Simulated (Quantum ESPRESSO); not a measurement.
PIr2:

```
Ir P
1.0
     0.00000    2.76750    2.76750
     2.76750    0.00000    2.76750
     2.76750    2.76750    0.00000
Ir P
2 1
Direct
  0.75000 0.75000 0.75000
  0.25000 0.25000 0.25000
  0.00000 0.00000 0.00000
```

```yaml
Program: Quantum ESPRESSO 7.5
Task: single point
Functional: PBE
Potentials_or_basis: SSSP 1.3 efficiency PBE
Cutoff: 748 eV
Density_cutoff: 5987 eV
k_mesh: 8 × 8 × 8
Occupations: fermi-dirac, width 0.05 eV
Spin: no spin polarisation
```

On this cell: pressure 7.9 GPa; largest force zero by symmetry; band gap on the k mesh none (metal or under the smearing width).

The same run follows on a disturbed copy (atoms moved at random, drawn with an rms of 0.05 Å):

```
Ir P
1.0
     0.00000    2.76750    2.76750
     2.76750    0.00000    2.76750
     2.76750    2.76750    0.00000
Ir P
2 1
Direct
  0.74930 0.74818 0.75971
  0.23767 0.25206 0.25920
  0.00720 0.99090 0.01268
```

Q: What does the disturbed cell give?

A: The energy (extrapolated to zero smearing) moves by +8.7 meV/atom; pressure 8.4 GPa; largest force 0.802 eV/Å; band gap on the k mesh none (metal or under the smearing width).

Forces on the atoms (eV/Å):
```
Ir   0.036 -0.158 -0.199
Ir  -0.198  0.707  0.323
P    0.162 -0.549 -0.124
```

Stress tensor (GPa, compression positive):
```
8.26 0.09 0.37
0.09 8.45 0.00
0.37 0.00 8.36
```

Run times: of two timed runs behind this (PBE single point; inputs of 3 atoms), the shorter took 32 s of wall time and the longer 3.7 min, on one thread of Arm Neoverse V2. Launch command of the longer: `OMP_NUM_THREADS=1 pw.x -in pw.in > pw.out`. The hosts were shared with other jobs, which can slow a run.
